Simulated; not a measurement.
Ge3N4 — quadrupolar parameters

The cell is a structure deposited in the COD whose atoms were relaxed with PBE, the cell held.

Space group I-43d (No. 220); a = 6.8652 Å.

```
site  Wyckoff  site symmetry       x       y       z
  Ge      12b           -4..  0.3750  0.5000  0.7500
   N      16c            .3.  0.2776  0.2776  0.2776
```

One atom of each set is listed; the run and its k-mesh use a cell of 14 atoms with edges of 5.95, 5.95, 5.95 Å.

Level of theory: DFT, PBEsol, plane waves and PAW, scalar-relativistic, 420 eV cutoff, Γ-centred 6×6×6 k-points, Fermi–Dirac smearing 0.02 eV.

Conventions: |V_zz| ≥ |V_yy| ≥ |V_xx|, η = (V_xx − V_yy)/V_zz, C_Q = eQV_zz/h. ν_Q = 3|C_Q|/[2I(2I − 1)].

⁷³Ge: I = 9/2, Q = -196.0 mb; 14N: I = 1, Q = 20.44 mb. Q values from Pyykkö, Mol. Phys. 116, 1328 (2018).

Task: What field gradients does the calculation give at each kind of site?

Result: 

```
site  atoms     first shell  C_Q (MHz)     η  ν_Q (MHz)
  Ge      6   4 N at 1.86 Å     -0.457  0.00      0.019
   N      8  3 Ge at 1.86 Å      -4.22  0.00       6.33
```

An axis of threefold or higher order runs through Ge and N, so V_zz lies along it and η is zero.

Hardware: 4 threads of Arm Neoverse V1 (aarch64; 8 cores open to the job, memory cap 8.0 GiB, no GPU), a shared host with a load of 0.6 a core. Wall time 9.5 s, CPU time 34 s, peak memory 0.63 GiB.
